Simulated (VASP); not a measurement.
Crystal: ZrAs2.

```
Zr As
1.0
     6.80100    0.00000    0.00000
     0.00000    3.68900    0.00000
     0.00000    0.00000    9.02700
Zr As
4 8
Direct
  0.77500 0.75000 0.84100
  0.22500 0.25000 0.15900
  0.72500 0.25000 0.34100
  0.27500 0.75000 0.65900
  0.91900 0.75000 0.14800
  0.08100 0.25000 0.85200
  0.58100 0.25000 0.64800
  0.41900 0.75000 0.35200
  0.87800 0.75000 0.54100
  0.12200 0.25000 0.45900
  0.62200 0.25000 0.04100
  0.37800 0.75000 0.95900
```

| Item | Value |
| --- | --- |
| Program | VASP 6.6.1 |
| Task | relaxation of cell and atoms |
| Functional | PBEsol |
| Potentials or basis | VASP PAW PBE potentials, release 64 (Zr_sv, As) |
| Cutoff | 600 eV |
| k mesh | 6 × 10 × 4 |
| Occupations | gaussian, width 0.1 eV |
| Spin | no spin polarisation |

At the start: pressure -1.3 GPa; volume 18.87 Å³/atom.

Problem. Where does the relaxation end?

Solution. Over 15 steps the energy falls by 4.5 meV/atom and the volume is 18.65 Å³/atom (-1.2 %); space group Pnma (No. 62, to 0.05 Å).

The path:
| step | energy change (eV) | largest force (eV/Å) | pressure (GPa) | volume (Å³) |
| --- | --- | --- | --- | --- |
| 1 | 0.0000 | 0.4109 | -1.27 | 226.48 |
| 2 | -0.0364 | 0.1378 | 1.33 | 221.61 |
| 3 | -0.0391 | 0.1884 | 0.76 | 222.61 |
| 4 | -0.0502 | 0.0788 | -0.11 | 224.15 |
| 5 | -0.0503 | 0.0766 | -0.05 | 224.05 |
| 6 | -0.0521 | 0.0416 | -0.04 | 224.02 |
| 7 | -0.0522 | 0.0401 | -0.03 | 224.01 |
| 8 | -0.0527 | 0.0334 | 0.02 | 223.89 |
| 9 | -0.0530 | 0.0317 | 0.15 | 223.61 |
| 10 | -0.0531 | 0.0295 | 0.11 | 223.69 |
| 11 | -0.0534 | 0.0219 | -0.04 | 223.95 |
| 12 | -0.0534 | 0.0251 | -0.09 | 224.04 |
| 13 | -0.0537 | 0.0150 | -0.04 | 223.95 |
| 14 | -0.0538 | 0.0076 | 0.00 | 223.87 |
| 15 | -0.0538 | 0.0024 | 0.01 | 223.85 |

Final structure:
```yaml
crystal:
  lattice:
    - [6.76396, 0.00000, 0.00000]
    - [0.00000, 3.67004, 0.00000]
    - [0.00000, 0.00000, 9.01745]
  atoms:
    - { symbol: Zr, position: [0.77104, 0.75000, 0.83765] }
    - { symbol: Zr, position: [0.22896, 0.25000, 0.16235] }
    - { symbol: Zr, position: [0.72896, 0.25000, 0.33765] }
    - { symbol: Zr, position: [0.27104, 0.75000, 0.66235] }
    - { symbol: As, position: [0.91779, 0.75000, 0.14651] }
    - { symbol: As, position: [0.08221, 0.25000, 0.85349] }
    - { symbol: As, position: [0.58221, 0.25000, 0.64651] }
    - { symbol: As, position: [0.41779, 0.75000, 0.35349] }
    - { symbol: As, position: [0.87869, 0.75000, 0.54256] }
    - { symbol: As, position: [0.12131, 0.25000, 0.45744] }
    - { symbol: As, position: [0.62131, 0.25000, 0.04256] }
    - { symbol: As, position: [0.37869, 0.75000, 0.95744] }
```

Caveat: the PAW data sets were made with another functional, which shifts forces and pressure a little.

Cost: the PBEsol cell relaxation behind this (12 atoms in its input) took 2.1 h of wall time on one MPI rank of Intel Xeon Platinum 8375C (Ice Lake). The command was `mpirun -np 1 vasp_std > vasp.out`. The host was shared with other jobs.
